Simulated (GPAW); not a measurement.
Crystal: V.

```
CELL_PARAMETERS angstrom
-1.51435 1.51435 1.51435
1.51435 -1.51435 1.51435
1.51435 1.51435 -1.51435
ATOMIC_POSITIONS crystal
V 0.00000 0.00000 0.00000
```

```yaml
Program: GPAW 26.7.0
Task: relaxation of cell and atoms
Functional: BLYP
Dispersion: D3(BJ)
Potentials_or_basis: PAW data sets generated in the run's folder for this functional
Cutoff: 600 eV
Basis: pw
k_mesh: 12 × 12 × 12
Occupations: fermi-dirac, width 0.05 eV
Spin: collinear spin, ferromagnetic start
Starting_moments: "[2.0] μB"
```

At the start: pressure -19.3 GPa; volume 13.89 Å³/atom.

How do energy, volume and symmetry change on relaxing?

Over 4 steps the energy falls by 105.0 meV/atom and the volume is 12.34 Å³/atom (-11.2 %); space group Im-3m (No. 229, to 0.05 Å); moment 0.00 μB per cell.

The path:
```
step  energy change (eV)  largest force (eV/Å)  pressure (GPa)  volume (Å³)
   1              0.0000                0.0000          -19.26        13.89
   2             -0.0868                0.0000           -8.79        12.93
   3             -0.1049                0.0000            1.18        12.27
   4             -0.1050                0.0000           -0.06        12.34
```

Final structure:
```
V
1.0
    -1.45574    1.45574    1.45574
     1.45574   -1.45574    1.45574
     1.45574    1.45574   -1.45574
V
1
Cartesian
  0.0000 0.0000 0.0000
```

Caveat: each step starts from the last one's moments, so a moment once lost doesn't come back; the real-space grid changes only in steps as the cell moves; the volume moved by -11 % from the deposited cell, more than functionals usually miss; pairwise dispersion overbinds metals, which lowers pressure and volume.

Run time: the BLYP+D3(BJ) cell relaxation behind this took 61 s (wall time) on one thread of Arm Neoverse V1. The host was shared with other jobs.
